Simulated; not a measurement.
SrFe$_{2}$As$_{2}$: levels along high-symmetry lines

```xyz
5
Lattice="0.0000 2.7891 6.1482 2.7588 0.0000 6.1482 2.7588 2.7891 0.0000" Properties=species:S:1:pos:R:3 pbc="T T T"
Sr    0.0000    0.0000    0.0000
Fe    4.1381    4.1837    9.2224
Fe    1.3794    1.3946    3.0741
As    2.7588    2.7891    4.4415
As    2.7588    2.7891    7.8550
```

Atom numbers follow the list: Sr1, Fe2, Fe3, As4, As5.

The geometry is COD entry 9016523, unchecked; take it as a test cell.

The program flagged that states of this open shell with less symmetry than the crystal's exist; other states may lie lower.

Method: DFT, PBE, all-electron LAPW, scalar-relativistic.

Numerical set-up: a Γ-centred 8×8×8 k mesh, Fermi–Dirac smearing of 0.03 eV, basis error target 1 meV/atom, spin-polarised from start moments Fe2 3, Fe3 3 μB, ending with a cell moment of 1.17 μB.

Points in fractions of the reciprocal vectors of this cell: Γ (0, 0, 0), Y (0.5, 0, 0.5), C0 (0.5, 0.056, 0.556), A0 (0.5, 0.944, 0.444), Z (0.5, 0.5, 0), B0 (0.954, 0.5, 0.454), D0 (0.046, 0.5, 0.546), T (0, 0.5, 0.5), G0 (0.223, 0.723, 0.5). The path joins them by straight lines in the order Γ–Y–C0–A0–Z–B0–D0–T–G0; legs that retrace an earlier one aren't tabulated. Energies are in eV from the Fermi level.

Problem. Metal or insulator at this level of theory?

Solution. No gap opens: metallic or semimetallic.

Problem. Tabulate bands 52 to 58 of the spin-up channel, counted from the lowest band of the run, along the path.

Solution. 
| k (1/Å) | point | band 52 | band 53 | band 54 | band 55 | band 56 | band 57 | band 58 |
| --- | --- | --- | --- | --- | --- | --- | --- | --- |
| 0.00 | Γ | -0.36 | -0.31 | 0.43 | 0.73 | 1.97 | 2.03 | 2.45 |
| 0.28 |  | -0.54 | -0.53 | 0.41 | 0.55 | 0.95 | 2.41 | 2.73 |
| 0.56 |  | -0.81 | -0.78 | 0.00 | 0.55 | 0.65 | 1.71 | 3.45 |
| 0.84 |  | -0.93 | -0.75 | -0.40 | 0.24 | 0.66 | 0.68 | 3.38 |
| 1.13 | Y | -1.00 | -0.83 | -0.72 | -0.69 | 0.61 | 0.68 | 3.27 |
| 1.16 |  | -1.00 | -0.83 | -0.72 | -0.69 | 0.61 | 0.68 | 3.28 |
| 1.19 |  | -1.00 | -0.81 | -0.70 | -0.69 | 0.61 | 0.69 | 3.30 |
| 1.22 |  | -1.01 | -0.79 | -0.69 | -0.68 | 0.61 | 0.71 | 3.33 |
| 1.25 | C0 | -1.01 | -0.76 | -0.70 | -0.66 | 0.61 | 0.73 | 3.37 |
| 1.63 |  | -0.94 | -0.87 | -0.23 | 0.22 | 0.77 | 1.08 | 2.85 |
| 2.01 |  | -1.03 | -1.02 | 0.50 | 0.73 | 0.75 | 1.82 | 2.75 |
| 2.39 |  | -0.94 | -0.87 | -0.23 | 0.22 | 0.77 | 1.08 | 2.85 |
| 2.77 | A0 | -1.01 | -0.76 | -0.70 | -0.66 | 0.61 | 0.73 | 3.37 |
| 3.03 |  | -0.81 | -0.74 | -0.27 | -0.27 | 0.60 | 1.10 | 3.02 |
| 3.28 |  | -0.74 | -0.40 | 0.26 | 0.43 | 0.58 | 1.86 | 2.34 |
| 3.53 |  | -0.42 | -0.12 | -0.03 | 0.53 | 1.40 | 1.82 | 2.27 |
| 3.79 | Z | -0.23 | -0.18 | -0.03 | 0.43 | 1.38 | 2.04 | 2.07 |
| 4.04 |  | -0.46 | -0.14 | 0.00 | 0.55 | 1.37 | 1.82 | 2.25 |
| 4.30 |  | -0.76 | -0.45 | 0.25 | 0.41 | 0.63 | 1.75 | 2.30 |
| 4.55 |  | -0.90 | -0.76 | -0.33 | -0.28 | 0.66 | 1.01 | 3.04 |
| 4.81 | B0 | -0.95 | -0.84 | -0.72 | -0.65 | 0.65 | 0.68 | 3.30 |
| 5.20 |  | -0.93 | -0.88 | -0.26 | 0.21 | 0.82 | 1.03 | 2.90 |
| 5.58 |  | -1.03 | -1.02 | 0.50 | 0.73 | 0.75 | 1.82 | 2.75 |
| 5.97 |  | -0.93 | -0.88 | -0.26 | 0.21 | 0.82 | 1.03 | 2.90 |
| 6.36 | D0 | -0.95 | -0.84 | -0.72 | -0.65 | 0.65 | 0.68 | 3.30 |
| 6.38 |  | -0.95 | -0.86 | -0.72 | -0.66 | 0.64 | 0.68 | 3.27 |
| 6.41 |  | -0.94 | -0.88 | -0.72 | -0.68 | 0.62 | 0.68 | 3.25 |
| 6.44 |  | -0.94 | -0.89 | -0.72 | -0.69 | 0.62 | 0.68 | 3.24 |
| 6.46 | T | -0.94 | -0.89 | -0.72 | -0.69 | 0.61 | 0.68 | 3.23 |
| 6.52 |  | -0.94 | -0.90 | -0.72 | -0.69 | 0.61 | 0.68 | 3.27 |
| 6.58 |  | -0.93 | -0.91 | -0.72 | -0.69 | 0.61 | 0.68 | 3.39 |
| 6.63 |  | -0.92 | -0.92 | -0.72 | -0.69 | 0.61 | 0.68 | 3.56 |
| 6.69 | G0 | -0.94 | -0.90 | -0.72 | -0.69 | 0.61 | 0.68 | 3.75 |

Cost: the run behind this (5 atoms in its input) needed 19 min of wall time on 2 threads (processor not recorded). The program was a development build.
